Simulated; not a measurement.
**NaCoO2: the cell at several levels of theory**

One table from this session's results is given with a row withheld; the runs are named, their logs left out.

Code: an electronic-structure code. PAW datasets, plane waves, zero pressure. The values are computed, spin-unpolarised, and not measurements.

## The structure to begin with

This is the cell as the run starts from it, not yet at rest; its lengths are not the crystal's.

Space group R3m (No. 160), trigonal; conventional cell a = 3.019 Å, c = 16.418 Å, 10.80 Å³ an atom. Around Na lie 6 O at 2.38–2.44 Å; around Co lie 6 O at 2.05 Å; around O lie 3 Co at 2.05 Å and 3 Na at 2.44 Å; around O lie 3 Co at 2.05 Å and 3 Na at 2.38 Å.

Structure file:

```cif
data_structure
_symmetry_space_group_name_H-M 'P 1'
_symmetry_Int_Tables_number 1
_cell_length_a 5.7434
_cell_length_b 5.7434
_cell_length_c 5.7434
_cell_angle_alpha 30.476
_cell_angle_beta 30.476
_cell_angle_gamma 30.476
_cell_volume 43.20
loop_
_atom_site_label
_atom_site_type_symbol
_atom_site_fract_x
_atom_site_fract_y
_atom_site_fract_z
_atom_site_occupancy
Na1 Na 0.16897 0.16897 0.16897 1
Co1 Co 0.99943 0.99943 0.99943 1
O1 O 0.39833 0.39833 0.39833 1
O2 O 0.60091 0.60091 0.60091 1
```

Set-up of the first run:

input.yaml reads:

```yaml
crystal:
  lattice:
    - [1.5095502198, 0.8715392258, 5.4725441006]
    - [-1.5095502198, 0.8715392258, 5.4725441006]
    - [0.0, -1.7430784515, 5.4725441006]
  atoms:
    - { symbol: Na, position: [0.168975, 0.168975, 0.168975] }
    - { symbol: Co, position: [0.999435, 0.999435, 0.999435] }
    - { symbol: O, position: [0.398328, 0.398328, 0.398328] }
    - { symbol: O, position: [0.600906, 0.600906, 0.600906] }
kpoints:
  mp_grid: { grid: [8, 8, 8] }
hamiltonian:
  xc: pbe
scf:
  occupations: { method: fermi_dirac, width: 0.02 }
relax:
  f_tol: 0.005
  cell: {}
```

Command:

```console
$ dft run input.yaml --threads 2 --pin off --max-ram 2211MiB --backend cpu --events-out ev --progress --plain --runs-dir out
```

Steps of the session up to this table: Relaxing with PBE; r2SCAN: cell and atoms; PBEsol: cell and atoms; Relaxing with LDA; HSE06: cell and atoms.

One table of the session follows, with a row left open; its other results are not shown here.

It belongs to the step «The cells side by side». 

```
 level  a (Å)   c (Å)  volume (Å³/atom)
   PBE  2.911  15.992             9.781
r2SCAN  2.865  15.867             9.400
PBEsol  2.873  15.776             9.396
   LDA  2.839  15.500             9.018
 HSE06      ?       ?                 ?
```

Q: Estimate the row for HSE06 from the others.

The run gave: a (Å): 2.854; c (Å): 15.934; volume (Å³/atom): 9.367. In the column «a (Å)» it lies between LDA (2.839) and r2SCAN (2.865).

The volume runs from LDA (least) to PBE (most), a spread of 8.5 %, or 2.7 % in length if all axes shared it alike. The meshes differ: PBE 8×8×8, r2SCAN 10×10×10, PBEsol 10×10×10, LDA 10×10×10, HSE06 6×6×6.

Wall-clock times with 4 atoms in the input: PBE relaxation, 8.2 s; LDA relaxation, 12 s; PBEsol relaxation, 12 s; r2SCAN relaxation, 15 s; HSE06 relaxation, 62 s. They ran on 2 threads of AMD EPYC 9R45 (Zen 5). The times give a sense of scale, and aren't a controlled comparison. The hosts were shared, and the program was a development build.
